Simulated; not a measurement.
# SrCd2As2: a single-point run

Wanted: a converged single-point run for SrCd2As2, and a check of what comes out. The structure is shown as the input types it.

Method: density functional or hybrid calculation with the settings of its input, plane waves.

**1. The starting structure**

Symmetry: P-3m1, No. 164, trigonal system. The conventional cell has a = 4.478 Å, b = 4.478 Å, c = 7.448 Å, α = 90.00°, β = 90.00°, γ = 120.00°. Sr (site symmetry -3m) is surrounded by 6 As at 3.19 Å. Cd (site symmetry 3m) has 4 As at 2.73 to 2.84 Å as nearest neighbours. Around As (site symmetry 3m) lie 4 Cd at 2.73 to 2.84 Å and 3 Sr at 3.19 Å.

Structure file:

```cif
data_structure
_symmetry_space_group_name_H-M 'P-3m1'
_symmetry_Int_Tables_number 164
_cell_length_a 4.4778
_cell_length_b 4.4778
_cell_length_c 7.4483
_cell_angle_alpha 90.000
_cell_angle_beta 90.000
_cell_angle_gamma 120.000
_cell_volume 129.34
loop_
_atom_site_label
_atom_site_type_symbol
_atom_site_symmetry_multiplicity
_atom_site_Wyckoff_symbol
_atom_site_fract_x
_atom_site_fract_y
_atom_site_fract_z
_atom_site_occupancy
Sr1 Sr 1 a 0.00000 0.00000 0.00000 1
Cd1 Cd 2 d 0.33333 0.66667 0.63193 1
As1 As 2 d 0.66667 0.33333 0.74882 1
```

**2. The run**

File input.yaml:

```yaml
crystal:
  lattice:
    - [4.4778272668, 0.0, 0.0]
    - [-2.2389136334, 3.8779121668, 0.0]
    - [0.0, 0.0, 7.4482894744]
  atoms:
    - { symbol: Sr, position: [0.0, 0.0, 0.0] }
    - { symbol: Cd, position: [0.3333333333, 0.6666666667, 0.6319345142] }
    - { symbol: Cd, position: [0.6666666667, 0.3333333333, 0.3680654858] }
    - { symbol: As, position: [0.6666666667, 0.3333333333, 0.7488200032] }
    - { symbol: As, position: [0.3333333333, 0.6666666667, 0.2511799968] }
kpoints:
  mp_grid: { grid: [6, 6, 2] }
hamiltonian:
  xc: pbe
scf:
  occupations: { method: cold, width: 1.5 }
  n_extra_bands: 5
output:
  forces: true
  stress: true
  eigenvalues: true
```

Command:

```console
dft run input.yaml --threads 4 --pin off --max-ram 4608MiB --backend cpu --events-out ev --progress --plain --runs-dir out
```

What happens when this is run?

This run ends as converged. Convergence says nothing about whether the input makes sense.

In the input, scf.occupations.width is 1.5. The width is far wider than usual, so occupations near the Fermi level are blurred and the entropy term grows.

The test: set scf.occupations.width to 0.05.

Run times: of two timed runs behind this (inputs of 5 atoms), the shorter took 4.6 s of wall time and the longer 6.2 s, on 4 threads of Intel Xeon at 2.5 GHz (Skylake/Cascade Lake). The hosts were shared, and the program was a development build.
